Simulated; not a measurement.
SnS:

```
Sn S
1.0
     0.00000    3.26514    3.26514
     3.26514    0.00000    3.26514
     3.26514    3.26514    0.00000
Sn S
1 1
Direct
  0.00000 0.00000 0.00000
  0.25000 0.25000 0.25000
```

Measurements of this composition are mostly on another form, of space group No. 62.

| Property | Result |
| --- | --- |
| Program | unnamed code |
| Task | relaxation of cell and atoms |
| Functional | PBEsol |
| Dispersion | D3(BJ) |
| Potentials or basis | built-in PAW |
| Cutoff | 420 eV (not typed: the program's choice for these potentials) |
| k mesh | 7 × 7 × 7 |
| Occupations | fermi-dirac, width 0.05 eV |
| Spin | no spin polarisation |

At the start: volume 34.81 Å³/atom.

Problem. Where does the relaxation end?

Solution. It ends after 5 steps and the volume is 32.80 Å³/atom (-5.8 %); space group F-43m (No. 216, to 0.05 Å).

Step by step:
```
step  energy change (eV)  largest force (eV/Å)  volume (Å³)
   1              0.0000                0.0000        69.62
   2             -0.0222                0.0000        64.43
   3             -0.0237                0.0000        65.26
   4             -0.0238                0.0000        65.61
   5             -0.0234                0.0000        65.61
```

Final structure:
```yaml
crystal:
  lattice:
    - [0.00000, 3.20116, 3.20116]
    - [3.20116, 0.00000, 3.20116]
    - [3.20116, 3.20116, 0.00000]
  atoms:
    - { symbol: Sn, position: [0.00000, 0.00000, 0.00000] }
    - { symbol: S, position: [0.25000, 0.25000, 0.25000] }
```

Caveat: the plane-wave basis is chosen anew once the cell has moved, so the energies of steps on either side of that aren't comparable; the PAW data sets come from PBE, with cores solved anew for the run's functional, which leaves a small shift of forces and pressure.

Timing: the PBEsol+D3(BJ) cell relaxation behind this (2 atoms in its input) needed 15 s of wall time on 2 threads of Intel Xeon at 2.5 GHz (Skylake/Cascade Lake), with a peak memory of 0.38 GiB. Launch command: `dft run input.yaml --threads 2 --pin off --max-ram 5632MiB --backend cpu --events-out ev --progress --plain --runs-dir out`. The host was shared, so the time is rough. The program was a development build.
